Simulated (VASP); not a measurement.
# BN (P6_3mc) in VASP: a series of runs

The runs below take BN through single point, with r2SCAN.

All numbers are computed with VASP 6.6.1; they aren't measurements. Logs are shortened: lines on timing, memory, paths and dates and some standing lists are left out, and cuts for length are marked.

### 1 The crystal as given

The structure is hexagonal, space group P6_3mc (No. 186). The conventional cell has a = 2.554 Å, b = 2.554 Å, c = 4.227 Å, α = 90.00°, β = 90.00°, γ = 120.00°. Around N (site symmetry 3m) lie 4 B at 1.57 to 1.58 Å. Around B (site symmetry 3m) lie 4 N at 1.57 to 1.58 Å.

Measurements of this composition are mostly on another form, of space group No. 194.

### 2 Single point, r2SCAN

The input, INCAR:

```
  ADDGRID = F
  ALGO = Normal
  EDIFF = 1E-6
  ENCUT = 600
  ISIF = 2
  ISMEAR = 0
  LASPH = T
  LCHARG = F
  LMIXTAU = T
  LREAL = F
  LWAVE = F
  METAGGA = R2SCAN
  NBANDS = 16
  NELM = 100
  PREC = Accurate
  SIGMA = 0.05
```

The input, KPOINTS:

```
k-points
0
Gamma
  4 4 2
```

The input, POSCAR:

```
BN
1.0
    2.5539396017      0.0000000000      0.0000000000
   -1.2769698009      2.2117765748      0.0000000000
    0.0000000000      0.0000000000      4.2268550000
N B
2 2
Direct
    0.3333333333      0.6666666667      0.1252760000
    0.6666666667      0.3333333333      0.6252760000
    0.3333333333      0.6666666667      0.4997240000
    0.6666666667      0.3333333333      0.9997240000
```

Potentials or basis: VASP PAW PBE potentials, release 64 (N_s, B_s).

Command:

```sh
cat potpaw_PBE.64/N_s/POTCAR potpaw_PBE.64/B_s/POTCAR > POTCAR
mpirun -np 1 vasp_std > vasp.out
```

OUTCAR:

```text
EDIFF = 1E-6
   ENCUT = 600
   ISIF = 2
   ISMEAR = 0
   LASPH = T
   LREAL = F
   METAGGA = R2SCAN
   NELM = 100
   PREC = Accurate

 Found      8 irreducible k-points:

 Following reciprocal coordinates:
            Coordinates               Weight
  0.000000  0.000000  0.000000      1.000000
  0.250000  0.000000  0.000000      6.000000
  0.500000  0.000000  0.000000      3.000000
  0.250000  0.250000  0.000000      6.000000
  0.000000  0.000000  0.500000      1.000000
  0.250000  0.000000  0.500000      6.000000
   k-points           NKPTS =      8   k-points in BZ     NKDIM =      8   number of bands    NBANDS=     16
   number of dos      NEDOS =    301   number of ions     NIONS =      4
   total plane-waves  NPLWV =  14400
   dimension x,y,z NGX =    20 NGY =   20 NGZ =   36
   dimension x,y,z NGXF=    40 NGYF=   40 NGZF=   72
   ions per type =               2   2
   NGX,Y,Z   is equivalent  to a cutoff of  13.02, 13.02, 14.16 a.u.
   NGXF,Y,Z  is equivalent  to a cutoff of  26.04, 26.04, 28.32 a.u.
 SYSTEM =  unknown system
   PREC   = accura    normal or accurate (medium, high low for compatibility)
   ISTART =      0    job   : 0-new  1-cont  2-samecut
   ICHARG =      2    charge: 1-file 2-atom 10-const
   ISPIN  =      1    spin polarized calculation?
   LNONCOLLINEAR =      F non collinear calculations
   LSORBIT =      F    spin-orbit coupling
   LASPH  =      T    aspherical Exc in radial PAW
   ENCUT  =  600.0 eV  44.10 Ry    6.64 a.u.   5.10  5.10  8.44*2*pi/ulx,y,z
   NELM   =    100;   NELMIN=  2; NELMDL= -5     # of ELM steps
   EDIFF  = 0.1E-05   stopping-criterion for ELM
   LREAL  =      F    real-space projection
   EDIFFG = 0.1E-04   stopping-criterion for IOM
   NSW    =      0    number of steps for IOM
   IBRION =     -1    ionic relax: 0-MD 1-quasi-New 2-CG
   NFREE  =      0    steps in history (QN), initial steepest desc. (CG)
   ISIF   =      2    stress and relaxation
   ISYM   =      2    0-nonsym 1-usesym 2-fastsym
   POTIM  = 0.5000    time-step for ionic-motion
   TEBEG  =    0.0;   TEEND  =   0.0 temperature during run
   PSTRESS=    0.0 pullay stress
   NELECT =      16.0000    total number of electrons
   NUPDOWN=      -1.0000    fix difference up-down
   EMIN   =  10.00;   EMAX   =-10.00  energy-range for DOS
   EFERMI =   0.00;   METHOD = LEGACY
   ISMEAR =     0;   SIGMA  =   0.05  broadening in eV -4-tet -1-fermi 0-gaus
   EFERMI_NEDOS =   21; number of points for ismear=-14 and -15
   IALGO  =     38    algorithm
   IMIX   =      4    mixing-type and parameters
     AMIX     =   0.40;   BMIX     =  1.00
     AMIX_MAG =   1.60;   BMIX_MAG =  1.00
  volume/ion in A,a.u.               =       5.97        40.28
  Fermi-wavevector in a.u.,A,eV,Ry     =   1.432600  2.707222 27.923836  2.052344
  Thomas-Fermi vector in A             =   2.552210
   LORBIT       =      0    0 simple, 1 ext, 2 COOP (PROOUT), +10 PAW based schemes
   METAGGA = R2SCAN    functional components
   LHFCALC =     F    Hartree Fock is set to
   AEXX    =    0.0000 exact exchange contribution
   IVDW    =     0    specifies the selected vdW correction
   LEPSILON=     F    determine dielectric tensor
   LRPA    =     F    only Hartree local field effects (RPA)
 non-spin polarized calculation
 Gauss-broadening in eV      SIGMA  =   0.05
  energy-cutoff  :      600.00
  volume of cell :       23.88
 maximum number of plane-waves:       807
   NGX = 11   NGY = 11   NGZ = 17

 number of electron      16.0000000 magnetization

 Free energy of the ion-electron system (eV)
  ---------------------------------------------------
  ext. energy  EPLUGINS =         0.00000000
  ---------------------------------------------------
  free energy    TOTEN  =       -38.07859594 eV

  energy without entropy =      -38.07859594  energy(sigma->0) =      -38.07859594

 E-fermi :   9.4337     XC(G=0): -13.5682

 val. band max:        9.1364687989   @ k =   0.0000   0.0000   0.0000
 cond. band min:      15.9751951427   @ k =   0.2500   0.2500   0.0000
 fundamental gap:      6.8387263438
 Fermi energy:         9.4336882872

 k-point     1 :       0.0000    0.0000    0.0000
  band No.  band energies     occupation
      1     -12.2439      2.00000
      2      -8.0490      2.00000
      3      -2.1266      2.00000
      4       6.9430      2.00000
      5       6.9430      2.00000
      6       8.8627      2.00000
[... 8 lines left out ...]
     15      21.8042      0.00000
     16      26.3775      0.00000

 k-point     2 :       0.2500    0.0000    0.0000
  band No.  band energies     occupation
      1     -10.8802      2.00000
      2      -7.0967      2.00000
      3      -0.7759      2.00000
      4       2.4440      2.00000
      5       5.1954      2.00000
      6       5.1968      2.00000
[... 8 lines left out ...]
     15      25.0698      0.00000
     16      25.5018      0.00000

 k-point     3 :       0.5000    0.0000    0.0000
  band No.  band energies     occupation
      1      -8.1014      2.00000
      2      -6.7464      2.00000
      3      -0.7180      2.00000
      4       1.0104      2.00000
      5       1.9609      2.00000
      6       3.9818      2.00000
[... 8 lines left out ...]
     15      26.6592      0.00000
     16      28.1147      0.00000

 k-point     4 :       0.2500    0.2500    0.0000
  band No.  band energies     occupation
      1      -8.5016      2.00000
      2      -6.2688      2.00000
      3       0.6911      2.00000
      4       0.8115      2.00000
      5       1.6172      2.00000
      6       3.1462      2.00000
[... 8 lines left out ...]
     15      24.9964      0.00000
     16      26.6579      0.00000

 k-point     5 :       0.0000    0.0000    0.5000
  band No.  band energies     occupation
      1     -10.7517      2.00000
      2     -10.7517      2.00000
      3       3.1940      2.00000
      4       3.1940      2.00000
      5       7.9239      2.00000
      6       7.9239      2.00000
[... 8 lines left out ...]
     15      23.1576      0.00000
     16      23.1576      0.00000

 k-point     6 :       0.2500    0.0000    0.5000
  band No.  band energies     occupation
      1      -9.4786      2.00000
      2      -9.4786      2.00000
      3       2.5616      2.00000
      4       2.5616      2.00000
      5       4.9193      2.00000
      6       4.9193      2.00000
[... 8 lines left out ...]
     15      24.7478      0.00000
     16      24.7478      0.00000

 [... further k-points ...]
[... 5 lines left out ...]
  --------------------------------------------------------------------------------------
  -------------------------------------------------------------------------------------
  Total       -0.3435702     -0.3435702     -0.6017313      0.0000000      0.0000000      0.0000000
  in kB      -23.0545577    -23.0545577    -40.3779198      0.0000000      0.0000000      0.0000000
  external PRESSURE =     -28.8290117 kB  Pullay stress =       0.0000000 kB

 VOLUME and BASIS-vectors are now :
 -----------------------------------------------------------------------------
  energy-cutoff  :      600.00
  volume of cell :       23.88
      direct lattice vectors                 reciprocal lattice vectors
     2.553939602  0.000000000  0.000000000     0.391551938  0.226062617  0.000000000
    -1.276969801  2.211776575  0.000000000     0.000000000  0.452125233  0.000000000
     0.000000000  0.000000000  4.226855000     0.000000000  0.000000000  0.236582518

 POSITION                                       TOTAL-FORCE (eV/Angst)
 -----------------------------------------------------------------------------------
     -0.00000      1.47452      0.52952         0.000000     -0.000000     -0.108382
      1.27697      0.73726      2.64295        -0.000000      0.000000     -0.108382
     -0.00000      1.47452      2.11226        -0.000000      0.000000      0.108382
      1.27697      0.73726      4.22569         0.000000     -0.000000      0.108382
 -----------------------------------------------------------------------------------
    total drift:                               -0.000000      0.000000     -0.000111

  FREE ENERGIE OF THE ION-ELECTRON SYSTEM (eV)
  ---------------------------------------------------
  free  energy   TOTEN  =       -38.0785959425 eV

  energy  without entropy=      -38.0785959425  energy(sigma->0) =      -38.07859594
```

Wall time 27 s (1 thread of Intel Xeon Platinum 8488C (Sapphire Rapids), shared host); peak memory 0.14 GiB.

These settings aren't checked as converged: the numbers below hold their error.

Results:

```yaml
Free_energy: -38.0786 eV
Pressure: -2.9 GPa
Largest_force: 0.108 eV/Å
Band_gap_on_the_k_mesh: 6.84 eV, indirect (least direct gap 9.01 eV)
```

Caveat: the k mesh is coarse (spacing up to 0.74 Å⁻¹), so the values aren't converged; the PAW data sets were made with another functional, which shifts forces and pressure a little.

### 3 Single point, r2SCAN

Edit INCAR of step 2 so:

```diff
@@ -3,3 +3,3 @@
   EDIFF = 1E-6
-  ENCUT = 600
+  ENCUT = 200
   ISIF = 2
```

The input, KPOINTS:

```
k-points
0
Gamma
  7 7 4
```

POSCAR is that of step 2.

Potentials or basis: VASP PAW PBE potentials, release 64 (N_s, B_s).

Command:

```sh
cat potpaw_PBE.64/N_s/POTCAR potpaw_PBE.64/B_s/POTCAR > POTCAR
mpirun -np 1 vasp_std > vasp.out
```

Run time: 27 s. Hardware: 1 thread of Intel Xeon Platinum 8488C (Sapphire Rapids), shared host; peak memory 0.1 GiB.

The run converged, but a check on its numbers failed (symmetry, net force, bounds or a known fault of this set-up), so they aren't taken as properties of the crystal.

Caveat: the cutoff lies under the usual one of these potentials, so the numbers hold a large basis-set error; the pressure on the cell as given is tens of GPa; the PAW data sets were made with another functional, which shifts forces and pressure a little; an odd mesh through Γ misses points on the zone boundary, where band edges often lie.

### 4 Single point, r2SCAN

Edit INCAR of step 3 so:

```diff
@@ -3,3 +3,3 @@
   EDIFF = 1E-6
-  ENCUT = 200
+  ENCUT = 350
   ISIF = 2
```

The input, KPOINTS:

```
k-points
0
Gamma
  6 6 3
```

POSCAR is that of step 3.

Command:

```sh
cat potpaw_PBE.64/N_s/POTCAR potpaw_PBE.64/B_s/POTCAR > POTCAR
mpirun -np 1 vasp_std > vasp.out
```

Wall time 26 s (1 thread of Intel Xeon Platinum 8488C (Sapphire Rapids), shared host); peak memory 0.12 GiB.

The run converged, but some of its settings lie outside the range that counts as converged, so its numbers aren't taken as properties of the crystal.

Results:

- Free energy: -38.0936 eV
- Pressure: -3.4 GPa
- Largest force: 0.022 eV/Å
- Band gap on the k mesh: 5.73 eV, indirect (least direct gap 8.92 eV)

Caveat: the k mesh is coarse (spacing up to 0.50 Å⁻¹), so the values aren't converged; the PAW data sets were made with another functional, which shifts forces and pressure a little; an odd mesh through Γ misses points on the zone boundary, where band edges often lie.

### 5 Single point, r2SCAN

Edit INCAR of step 4 so:

```diff
@@ -3,3 +3,3 @@
   EDIFF = 1E-6
-  ENCUT = 350
+  ENCUT = 250
   ISIF = 2
```

The input, KPOINTS:

```
k-points
0
Gamma
  7 7 4
```

POSCAR is that of step 4.

Command:

```sh
cat potpaw_PBE.64/N_s/POTCAR potpaw_PBE.64/B_s/POTCAR > POTCAR
mpirun -np 1 vasp_std > vasp.out
```

Run time: 26 s. Hardware: 1 thread of Intel Xeon Platinum 8488C (Sapphire Rapids), shared host; peak memory 0.11 GiB.

The run converged, but a check on its numbers failed (symmetry, net force, bounds or a known fault of this set-up), so they aren't taken as properties of the crystal.

Caveat: the cutoff lies under the usual one of these potentials, so the numbers hold a large basis-set error; the PAW data sets were made with another functional, which shifts forces and pressure a little; an odd mesh through Γ misses points on the zone boundary, where band edges often lie.

### 6 Single point, r2SCAN

Edit INCAR of step 5 so:

```diff
@@ -3,3 +3,3 @@
   EDIFF = 1E-6
-  ENCUT = 250
+  ENCUT = 400
   ISIF = 2
```

The input, KPOINTS:

```
k-points
0
Gamma
  6 6 3
```

POSCAR is that of step 5.

Potentials or basis: VASP PAW PBE potentials, release 64 (N_s, B_s).

Command:

```sh
cat potpaw_PBE.64/N_s/POTCAR potpaw_PBE.64/B_s/POTCAR > POTCAR
mpirun -np 1 vasp_std > vasp.out
```

Wall time 27 s (1 thread of Intel Xeon Platinum 8488C (Sapphire Rapids), shared host); peak memory 0.12 GiB.

The run converged, but some of its settings lie outside the range that counts as converged, so its numbers aren't taken as properties of the crystal.

Results:

```
Free energy            : -38.1097 eV
Pressure               : -3.9 GPa
Largest force          : 0.022 eV/Å
Band gap on the k mesh : 5.73 eV, indirect (least direct gap 8.92 eV)
```

Caveat: the k mesh is coarse (spacing up to 0.50 Å⁻¹), so the values aren't converged; the PAW data sets were made with another functional, which shifts forces and pressure a little; an odd mesh through Γ misses points on the zone boundary, where band edges often lie.
